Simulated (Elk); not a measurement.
# Fe₃Ge (Fm-3m): Fourier components of the computed spin density

```
Fe Ge
1.0
     0.00000    2.87559    2.87559
     2.87559    0.00000    2.87559
     2.87559    2.87559    0.00000
Fe Ge
3 1
Direct
  0.50000 0.50000 0.50000
  0.25000 0.25000 0.25000
  0.75000 0.75000 0.75000
  0.00000 0.00000 0.00000
```

Geometry: a structure from the Materials Project; nothing is relaxed.

Functional, mesh and filling: LDA, 9×9×9 k mesh, Fermi–Dirac smearing of 0.05 eV. Elk is version 11.2.3 with local patches, all-electron APW+lo. Site moments are integrated in spheres about the atoms. Seed fields start moments on Fe1↑, Fe2↑, Fe3↑.

Site moments (μB): Fe1 2.56, Fe2 1.42, Fe3 1.42, Ge4 -0.05. Cell moment 5.30 μB.

F_M is the Fourier component of the spin density over the cell (no orbital part, no thermal factor), F_c that of the electron density; indices refer to the reciprocal vectors of the cell shown.

```json
{"h k l": "0 0 0", "equivalent reflections": "1", "sin θ/λ (1/Å)": "0.000", "size of F_M (μB/cell)": "5.299", "size of F_c (e/cell)": "110.00"}
{"h k l": "1 0 0", "equivalent reflections": "8", "sin θ/λ (1/Å)": "0.151", "size of F_M (μB/cell)": "2.161", "size of F_c (e/cell)": "5.57"}
{"h k l": "1 0 1", "equivalent reflections": "6", "sin θ/λ (1/Å)": "0.174", "size of F_M (μB/cell)": "0.245", "size of F_c (e/cell)": "5.43"}
{"h k l": "-1 0 1", "equivalent reflections": "12", "sin θ/λ (1/Å)": "0.246", "size of F_M (μB/cell)": "3.365", "size of F_c (e/cell)": "78.93"}
{"h k l": "2 1 2", "equivalent reflections": "24", "sin θ/λ (1/Å)": "0.288", "size of F_M (μB/cell)": "1.356", "size of F_c (e/cell)": "5.42"}
{"h k l": "0 2 0", "equivalent reflections": "8", "sin θ/λ (1/Å)": "0.301", "size of F_M (μB/cell)": "?", "size of F_c (e/cell)": "5.40"}
{"h k l": "2 0 2", "equivalent reflections": "6", "sin θ/λ (1/Å)": "0.348", "size of F_M (μB/cell)": "2.190", "size of F_c (e/cell)": "66.06"}
{"h k l": "-1 -3 -1", "equivalent reflections": "24", "sin θ/λ (1/Å)": "0.379", "size of F_M (μB/cell)": "0.790", "size of F_c (e/cell)": "5.19"}
{"h k l": "1 2 3", "equivalent reflections": "24", "sin θ/λ (1/Å)": "0.389", "size of F_M (μB/cell)": "0.083", "size of F_c (e/cell)": "5.22"}
{"h k l": "3 3 2", "equivalent reflections": "24", "sin θ/λ (1/Å)": "0.426", "size of F_M (μB/cell)": "1.350", "size of F_c (e/cell)": "?"}
{"h k l": "-3 0 -2", "equivalent reflections": "24", "sin θ/λ (1/Å)": "0.452", "size of F_M (μB/cell)": "0.626", "size of F_c (e/cell)": "4.99"}
{"h k l": "-3 0 0", "equivalent reflections": "8", "sin θ/λ (1/Å)": "0.452", "size of F_M (μB/cell)": "0.521", "size of F_c (e/cell)": "4.92"}
{"h k l": "0 -2 2", "equivalent reflections": "12", "sin θ/λ (1/Å)": "0.492", "size of F_M (μB/cell)": "0.907", "size of F_c (e/cell)": "51.49"}
{"h k l": "-1 2 -2", "equivalent reflections": "48", "sin θ/λ (1/Å)": "0.514", "size of F_M (μB/cell)": "0.387", "size of F_c (e/cell)": "4.59"}
{"h k l": "0 -3 -3", "equivalent reflections": "6", "sin θ/λ (1/Å)": "0.522", "size of F_M (μB/cell)": "0.014", "size of F_c (e/cell)": "4.58"}
{"h k l": "-1 -4 -1", "equivalent reflections": "24", "sin θ/λ (1/Å)": "0.522", "size of F_M (μB/cell)": "0.057", "size of F_c (e/cell)": "4.55"}
{"h k l": "-3 -4 -1", "equivalent reflections": "24", "sin θ/λ (1/Å)": "0.550", "size of F_M (μB/cell)": "0.749", "size of F_c (e/cell)": "46.58"}
{"h k l": "-3 1 1", "equivalent reflections": "24", "sin θ/λ (1/Å)": "0.570", "size of F_M (μB/cell)": "?", "size of F_c (e/cell)": "4.19"}
{"h k l": "2 -2 -2", "equivalent reflections": "24", "sin θ/λ (1/Å)": "0.577", "size of F_M (μB/cell)": "0.023", "size of F_c (e/cell)": "4.18"}
{"h k l": "-4 -4 -4", "equivalent reflections": "8", "sin θ/λ (1/Å)": "0.602", "size of F_M (μB/cell)": "0.327", "size of F_c (e/cell)": "43.03"}
{"h k l": "5 3 3", "equivalent reflections": "24", "sin θ/λ (1/Å)": "0.621", "size of F_M (μB/cell)": "0.162", "size of F_c (e/cell)": "3.81"}
{"h k l": "4 0 3", "equivalent reflections": "24", "sin θ/λ (1/Å)": "0.621", "size of F_M (μB/cell)": "0.274", "size of F_c (e/cell)": "3.87"}
{"h k l": "2 -1 -3", "equivalent reflections": "24", "sin θ/λ (1/Å)": "0.627", "size of F_M (μB/cell)": "0.023", "size of F_c (e/cell)": "3.79"}
{"h k l": "-5 -4 -3", "equivalent reflections": "48", "sin θ/λ (1/Å)": "0.651", "size of F_M (μB/cell)": "0.262", "size of F_c (e/cell)": "40.01"}
{"h k l": "4 5 4", "equivalent reflections": "24", "sin θ/λ (1/Å)": "0.668", "size of F_M (μB/cell)": "0.053", "size of F_c (e/cell)": "3.42"}
{"h k l": "-3 2 -2", "equivalent reflections": "48", "sin θ/λ (1/Å)": "0.668", "size of F_M (μB/cell)": "0.165", "size of F_c (e/cell)": "3.49"}
{"h k l": "0 -4 -4", "equivalent reflections": "6", "sin θ/λ (1/Å)": "0.696", "size of F_M (μB/cell)": "0.395", "size of F_c (e/cell)": "37.45"}
{"h k l": "-5 -3 -5", "equivalent reflections": "24", "sin θ/λ (1/Å)": "0.712", "size of F_M (μB/cell)": "0.065", "size of F_c (e/cell)": "3.12"}
{"h k l": "-4 -3 1", "equivalent reflections": "24", "sin θ/λ (1/Å)": "0.717", "size of F_M (μB/cell)": "0.011", "size of F_c (e/cell)": "3.12"}
{"h k l": "-5 -1 0", "equivalent reflections": "24", "sin θ/λ (1/Å)": "0.717", "size of F_M (μB/cell)": "0.026", "size of F_c (e/cell)": "3.09"}
{"h k l": "0 3 -3", "equivalent reflections": "12", "sin θ/λ (1/Å)": "0.738", "size of F_M (μB/cell)": "0.084", "size of F_c (e/cell)": "35.66"}
{"h k l": "0 -3 -5", "equivalent reflections": "24", "sin θ/λ (1/Å)": "0.738", "size of F_M (μB/cell)": "0.224", "size of F_c (e/cell)": "35.56"}
{"h k l": "-4 -1 2", "equivalent reflections": "48", "sin θ/λ (1/Å)": "0.753", "size of F_M (μB/cell)": "0.031", "size of F_c (e/cell)": "2.82"}
{"h k l": "0 0 5", "equivalent reflections": "8", "sin θ/λ (1/Å)": "0.753", "size of F_M (μB/cell)": "0.003", "size of F_c (e/cell)": "2.82"}
{"h k l": "-4 -4 -6", "equivalent reflections": "24", "sin θ/λ (1/Å)": "0.758", "size of F_M (μB/cell)": "0.018", "size of F_c (e/cell)": "2.79"}
{"h k l": "-2 4 2", "equivalent reflections": "24", "sin θ/λ (1/Å)": "0.778", "size of F_M (μB/cell)": "0.113", "size of F_c (e/cell)": "33.98"}
```

Problem. Fill in "size of F_c (e/cell)" for the row "3 3 2".

Solution. 57.74.

Problem. What belongs in the row "0 2 0", column "size of F_M (μB/cell)"?

Solution. 0.158.

Problem. What belongs in the row "-3 1 1", column "size of F_M (μB/cell)"?

Solution. 0.234.

Elk makes no search for lower states. None of this fixes the real material's magnetic order: only patterns that fit the cell were computed, without spin fluctuations and on one mesh and smearing, with a functional that can overstate moments.

Cost: the Elk run behind this (4 atoms in its input) took 3.5 min of wall time on 2 threads of Intel Xeon Platinum 8124M (Skylake/Cascade Lake). The command was `OMP_NUM_THREADS=2 elk`. The host was shared, so the time is rough.
